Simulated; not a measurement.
# ZrB: one input, then a changed one

The geometry is COD entry 9008776, unchecked; take it as a test cell.

First run: DFT, PBE, all-electron LAPW, non-relativistic.

Command: `dft run input.yaml --threads 1 --pin off --max-ram 2048MiB --backend cpu --events-out ev --progress --plain --runs-dir out` The run took 25 s on 1 thread of Arm Neoverse V1 (shared host), peak memory 0.41 GiB.

```yaml
crystal:
  lattice:
    - [0.0, 2.325, 2.325]
    - [2.325, 0.0, 2.325]
    - [2.325, 2.325, 0.0]
  atoms:
    - { symbol: Zr, position: [0.0, 0.0, 0.0] }
    - { symbol: B, position: [0.5, 0.5, 0.5] }
kpoints:
  mp_grid: { grid: [14, 14, 14] }
  band_path:
    path:
      - [0.0, 0.0, 0.0]
      - [0.5, 0.0, 0.5]
      - [0.625, 0.25, 0.625]
      - [0.375, 0.375, 0.75]
      - [0.0, 0.0, 0.0]
      - [0.5, 0.5, 0.5]
      - [0.5, 0.25, 0.75]
      - [0.5, 0.0, 0.5]
    npoints: 5
scf:
  occupations: { method: fermi_dirac, width: 0.05 }
hamiltonian:
  xc: pbe
  pseudopotentials:
    kind: all_electron
    lapw: { basis_error: 0.00025 }
    relativity: none
output:
  forces: true
  stress: true
  eigenvalues: true
```

Result: converged; pressure 36.1 GPa; 8 SCF iterations.

Spin polarisation is left out, and whether a magnetic state lies lower isn't shown here.

The input is then changed:

```diff
@@ -5,6 +5,6 @@
     - [2.325, 2.325, 0.0]
   atoms:
-    - { symbol: Zr, position: [0.0, 0.0, 0.0] }
-    - { symbol: B, position: [0.5, 0.5, 0.5] }
+    - { symbol: Zr, position: [0.0, 0.0, 0.0], spin: 2.0 }
+    - { symbol: B, position: [0.5, 0.5, 0.5], spin: 2.0 }
 kpoints:
   mp_grid: { grid: [14, 14, 14] }
@@ -32,3 +32,5 @@
   stress: true
   eigenvalues: true
+magnetization:
+  spin_polarized: true
```

(1) What does the second run give?

Answers

(1) It converged; pressure 36.1 GPa; moment 0.00 μB; 11 SCF iterations.
